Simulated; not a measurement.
Crystal: Ga2AsP.

```
CELL_PARAMETERS angstrom
1.96511 1.13456 6.41726
-1.96511 1.13456 6.41726
0.00000 -2.26911 6.41726
ATOMIC_POSITIONS crystal
As 0.87507 0.87507 0.87507
Ga 0.49751 0.49751 0.49751
Ga 0.00244 0.00244 0.00244
P 0.37498 0.37498 0.37498
```

The cell comes from a database or a generator and needn't be the stable form of this composition.

Base run:

* Program: an electronic-structure code
* Functional: HSE06
* Potentials or basis: built-in PAW
* Cutoff: 420 eV (not typed: the program's choice for these potentials)
* k mesh: 5 × 5 × 5
* Occupations: fermi-dirac, width 0.05 eV
* Spin: no spin polarisation

Its results: band gap on the k mesh 1.87 eV, direct; pressure 0.7 GPa; largest force 0.026 eV/Å.

**Question.** The run is repeated on the same cell with these changes: functional from HSE06 to LDA. What comes out?

**Answer.** Band gap on the k mesh 0.79 eV, direct; pressure -2.5 GPa; largest force 0.012 eV/Å.

HSE06 gives the wider gap, since exact exchange removes part of the self-interaction.

Caveats: odd divisions of the mesh miss points on the zone boundary, where band edges often lie, so the gap on the mesh can be too wide; the PAW data sets come from PBE, with cores solved anew for the run's functional, which leaves a small shift of forces and pressure; the density of states is complete only up to the lowest level of the last band computed; the thresholds are loose for stress (some runs).

A k mesh can miss the band edges.

Time and hardware: of two timed runs behind this (inputs of 4 atoms), the shorter took 9.7 s of wall time and the longer 87 s, on 2 threads of Intel Xeon Platinum 8488C (Sapphire Rapids). Launch command: `dft run input.yaml --threads 2 --pin off --max-ram 5632MiB --backend cpu --events-out ev --progress --plain --runs-dir out`. The hosts were shared, so the times are rough. The program was a development build.
